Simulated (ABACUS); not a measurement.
The system is Sc3InC.

```
CELL_PARAMETERS angstrom
4.55062 0.00000 0.00000
0.00000 4.55062 0.00000
0.00000 0.00000 4.55062
ATOMIC_POSITIONS crystal
In 0.00000 0.00000 0.00000
Sc 0.50000 0.50000 0.00000
Sc 0.00000 0.50000 0.50000
Sc 0.50000 0.00000 0.50000
C 0.50000 0.50000 0.50000
```

The cell comes from a database or a generator and needn't be the stable form of this composition.

| Property | Result |
| --- | --- |
| Program | ABACUS 3.10.1 |
| Task | single point |
| Functional | PBE |
| Potentials or basis | PseudoDojo NC SR 0.4.1 PBE standard |
| Cutoff | 1116 eV |
| Density cutoff | 4463 eV |
| Basis | plane waves |
| k mesh | 6 × 6 × 6 |
| Occupations | fermi-dirac, width 0.05 eV |
| Spin | no spin polarisation |

On this cell: pressure 0.2 GPa; largest force zero by symmetry; band gap on the k mesh none (metal or under the smearing width).

The same run follows on a disturbed copy (atoms moved at random, drawn with an rms of 0.05 Å):

```xyz
5
Lattice="4.5506 0.0000 0.0000 0.0000 4.5506 0.0000 0.0000 0.0000 4.5506" Properties=species:S:1:pos:R:3 pbc="T T T"
In    0.0122   -0.0102    0.0260
Sc    2.2520    2.2516   -0.0548
Sc    0.0137    2.3402    2.2591
Sc    2.2892   -0.0293    2.2337
C     2.2096    2.2497    2.2846
```

Task: What does the disturbed cell give?

Result: The energy (extrapolated to zero smearing) moves by +13.2 meV/atom; pressure 0.5 GPa; largest force 0.666 eV/Å; band gap on the k mesh none (metal or under the smearing width).

Forces on the atoms (eV/Å):
```
In  -0.125  0.067 -0.223
Sc   0.099  0.003  0.433
Sc  -0.411 -0.521 -0.011
Sc  -0.122  0.313  0.137
C    0.558  0.138 -0.335
```

Stress tensor (GPa, compression positive):
```
 0.67 -0.03  0.07
-0.03  0.17 -0.11
 0.07 -0.11  0.52
```

Caveats: there are fewer bands than atomic start orbitals, so a level may be missed at k points of high symmetry.

Time and hardware: of two timed runs behind this (PBE single point; inputs of 5 atoms), the shorter took 26 s of wall time and the longer 1.9 min, on 4 MPI ranks of AMD EPYC 7R43 (Zen 3). Launch command: `OMP_NUM_THREADS=1 mpirun -np 4 abacus > log`. The hosts were shared, so the times are rough.
